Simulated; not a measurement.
Computed with an electronic-structure code, DFT PBE, scalar-relativistic, plane waves, PAW. Settings: cutoff 420 eV, Γ-centred meshes spaced at most about 0.3 Å⁻¹ (2π included), Gaussian smearing. No spin polarisation.

All energies are static (0 K, no zero-point motion).

Task: Which of these relaxed structures of PbO is the lowest in energy?
A.

```
Pb O
1.0
     6.38765    0.00000    0.00000
     0.00000    5.81321    0.00000
     0.00000    0.00000    4.80309
Pb O
4 4
Direct
  0.21189 0.97881 0.25000
  0.78811 0.02119 0.75000
  0.21189 0.52119 0.75000
  0.78811 0.47881 0.25000
  0.87512 0.09716 0.25000
  0.12488 0.90284 0.75000
  0.87512 0.40284 0.75000
  0.12488 0.59716 0.25000
```

B.

```
Pb O
1.0
     3.21504    0.00000    0.00000
     0.00000    3.21504    0.00000
     0.00000    0.00000    3.21504
Pb O
1 1
Direct
  0.50000 0.50000 0.50000
  0.00000 0.00000 0.00000
```

C.

```
Pb O
1.0
    -5.82098    5.82098    1.96160
     5.82098   -5.82098    1.96160
     5.82098    5.82098   -1.96160
Pb O
4 4
Direct
  0.25340 0.12500 0.62840
  0.49660 0.62500 0.37160
  0.87500 0.50340 0.12840
  0.37500 0.74660 0.87160
  0.87500 0.76807 0.39307
  0.37500 0.48193 0.60693
  0.23193 0.62500 0.10693
  0.51807 0.12500 0.89307
```

Result: A. The next of these, C, lies 0.41 eV/atom higher. Forms: A Pbcm; C I-42d; B caesium chloride type, Pm-3m. Counting O atoms around Pb (those within 1.25 times the shortest such distance or 1.15 times the sum of covalent radii; a plus sign parts nearer from farther groups; the shortest distance is added where it is long for a bond): A has Pb 2+2; C has Pb 2; B has Pb 8 from 2.8 Å. Origin: A, reached from a cell as deposited in COD, among other starts; B and C, invented. The lowest form computed isn't among them: it has the litharge type, space group P4/nmm (No. 129), 23.0 Å³/atom, is reached from a measured cell (COD) and lies 17 meV/atom below the best shown.

No dispersion correction is applied, so the spacing and binding between layers, chains or molecules are poorly described (Pbcm, I-42d), and this can change margins and order among such cells. Spin–orbit coupling, which can matter for Pb, is left out. Cells relaxed within their symmetry can be saddle points. Some candidate types were left out of the draw beforehand, so a known form may be missing.
